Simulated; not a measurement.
## Yb: relaxation of cell and atoms with PBEsol

Yb:

```xyz
1
Lattice="-2.1515 2.1515 2.1515 2.1515 -2.1515 2.1515 2.1515 2.1515 -2.1515" Properties=species:S:1:pos:R:3 pbc="T T T"
Yb    0.0000    0.0000    0.0000
```

This isn't the form of Yb at room conditions, which is fcc.

```
Program             : unnamed code
Task                : relaxation of cell and atoms
Functional          : PBEsol
Potentials or basis : all-electron LAPW, scalar-relativistic
Basis error allowed : 0.001 eV/atom
k mesh              : 9 × 9 × 9
Occupations         : fermi-dirac, width 0.05 eV
Spin                : collinear spin, ferromagnetic start
Starting moments    : [1.0] μB
Target pressure     : 10 GPa
```

The relaxed volume is 24.37 Å³/atom. The relaxed cell is a = 3.163 Å, b = 3.163 Å, c = 3.163 Å, α = 109.47°, β = 109.47°, γ = 109.47° and the space group after relaxing (to 0.05 Å) is Im-3m (No. 229). The energy change on relaxing (the enthalpy is what falls) is +81.9 meV/atom and the ionic steps are 7. The pressure after relaxing is 10.0 GPa, the net moment is 0.00 μB per cell and the absolute moment is 0.00 μB per cell.

The path:
```csv
step,energy change (eV),largest force (eV/Å),volume (Å³)
1,0.0000,0.0000,39.84
2,-0.0905,0.0000,34.29
3,-0.0888,0.0000,29.28
4,0.0568,0.0000,24.79
5,0.0874,0.0000,24.28
6,0.0819,0.0000,24.37
7,0.0819,0.0000,24.37
```

Final structure:
```xyz
1
Lattice="-1.8263 1.8263 1.8263 1.8263 -1.8263 1.8263 1.8263 1.8263 -1.8263" Properties=species:S:1:pos:R:3 pbc="T T T"
Yb    0.0000    0.0000    0.0000
```

Run time: 29 s on 2 threads of Arm Neoverse V2, with other jobs on the host, peak memory 0.35 GiB.

Caveat: an open f shell can end in a state above the lowest; the volume moved by over 15 %; the starting moments weren't kept. The state reached can hang on the start; a lower one may exist.
